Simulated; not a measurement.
# Point defect: Ru on a Si site in Si

Level of theory: DFT PBE, scalar-relativistic, plane waves, PAW. Run with 420 eV cutoff, 2×2×2 k-mesh, shifted by half a step, Gaussian smearing of 0.02 eV, collinear spin.

Host crystal, relaxed:

```
Si
1.0
     3.85128    0.00000    0.00000
    -1.92564    3.33531    0.00000
     0.00000    0.00000    6.36502
Si
4
Direct
  0.33333 0.66667 0.06293
  0.66667 0.33333 0.56293
  0.33333 0.66667 0.43707
  0.66667 0.33333 0.93707
```

Supercell of 48 atoms, rows in host cell vectors: 2 0 -1; -2 -2 -1; 0 2 -1. Atoms relax at the host's cell, keeping the symmetry that the supercell leaves at the site. The cell is small, so energies carry finite-size errors of tenths of an eV. The host's Kohn–Sham gap is 0.45 eV. Atoms are taken from and returned to the elements' standard states. Charged cells are corrected for image charges with the computed static dielectric tensor (mean 13.0) and aligned with the host's potential at far atoms (alignment terms reach 0.15 eV). No band-filling term is added, and the Fermi level counts from the host's valence band top.

Starting moments were lost in some runs.

Defect: Ru on a Si site set at (0.333, 0.667, 0.063) of the host cell. Before relaxation its nearest neighbours are 3 Si at 2.36 Å, 1 Si at 2.38 Å.

| charge | E_f at the valence band top (eV) | over the neutral state (eV) | moment (μB) | largest move (Å) | atoms near the site |
| --- | --- | --- | --- | --- | --- |
| +1 | 1.67 | 0.63 | 0.00 | 0.07 | 3 Si at 2.32 Å, 1 Si at 2.34 Å |
| 0 | 1.03 | 0.00 | 0.00 | 0.08 | 3 Si at 2.31 Å, 1 Si at 2.34 Å |
| -1 | 1.60 | 0.56 | 0.50 | 0.13 | 3 Si at 2.29 Å, 1 Si at 2.35 Å |

Among the charges computed the stable one is 0 at the valence band top and stays so across the gap. In charge +1, -1 the extra carrier would gain by moving to a band edge of the host, so it isn't bound in the gap. In charge +1, -1 the cell has partly filled bands: a level of the defect may be part filled, the carrier may sit in the host's bands, or levels may cross between the k points, so transitions that involve it are doubtful. Fractional moments come from partly filled bands of the small cell.

Timing: 6 of the runs behind this (inputs of 2 to 48 atoms) needed 1.4 s to 5 min of wall time each (median 69 s), on 1 to 4 threads of Arm Neoverse V1 (where recorded). Among them: PBE single point, 7.5 s on 4 threads; PBE relaxation (3 runs), 2.2 to 5 min each on 4 threads. Launch command of the longest: `dft run input.yaml --threads 4 --pin off --max-ram 6144MiB --backend cpu --events-out ev --progress --plain --runs-dir out`. Each time covers all that its run computed. Some machines were shared with other jobs. The program was a development build.
